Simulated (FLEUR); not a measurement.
## IrPt: single point with PBEsol

IrPt:

```
CELL_PARAMETERS angstrom
1.39242 0.80392 4.49970
-1.39242 0.80392 4.49970
0.00000 -1.60783 4.49970
ATOMIC_POSITIONS crystal
Pt 0.50000 0.50000 0.50000
Ir 0.00000 0.00000 0.00000
```

The cell comes from a database or a generator and needn't be the stable form of this composition.

| Property | Result |
| --- | --- |
| Program | FLEUR MaX-R8.1 (later development tree) |
| Task | single point |
| Functional | PBEsol |
| Potentials or basis | all-electron |
| Basis | FLAPW |
| Kmax | 4.52 1/bohr |
| k mesh | 11 × 11 × 11 |
| Occupations | fermi-dirac, width 0.05 eV |
| Spin | no spin polarisation |

```json
{
 "Band gap on the k mesh": "none (metal or under the smearing width)",
 "Valence electrons inside the program's atomic spheres": "Pt 15.67; Ir 28.05 (radii Pt 2.28, Ir 2.17 bohr)"
}
```

Levels at points of the mesh, in eV from the Fermi level:
```tsv
k point	band 21	band 22	band 23	band 24	band 25	band 26	band 27	band 28	band 29	band 30
(0.00, 0.00, 0.00)	-3.65	-3.64	-1.44	-1.44	-0.57	0.49	0.49	6.30	13.58	14.11
```

Core levels (eV from the Fermi level):
| atom | levels |
| --- | --- |
| 1 Pt | 1s1/2 -78285.0, 2s1/2 -13740.2, 2p1/2 -13168.5, 2p3/2 -11440.2, 3s1/2 -3225.0, 3p1/2 -2968.7, 3p3/2 -2588.8, 4s1/2 -690.7, 3d3/2 -2162.2, 3d5/2 -2080.3, 4p1/2 -582.0, 4p3/2 -491.4, 4d3/2 -313.5, 4d5/2 -296.7, 4f5/2 -69.3, 4f7/2 -65.9 |
| 2 Ir | 1s1/2 -75989.9, 2s1/2 -13279.6, 2p1/2 -12720.3, 2p3/2 -11093.4, 3s1/2 -3101.8, 3p1/2 -2851.4, 3p3/2 -2495.2, 4s1/2 -657.3, 3d3/2 -2077.4, 3d5/2 -2000.4, 4p1/2 -551.8, 4p3/2 -467.4, 4d3/2 -294.5, 4d5/2 -278.8 |

Run time: 2.4 min on 1 thread of AMD EPYC 9R45 96-Core Processor (Zen 5), on a shared host, peak memory 0.1 GiB.

The run has no spin-orbit coupling, so splittings on Ir, Pt are missing.
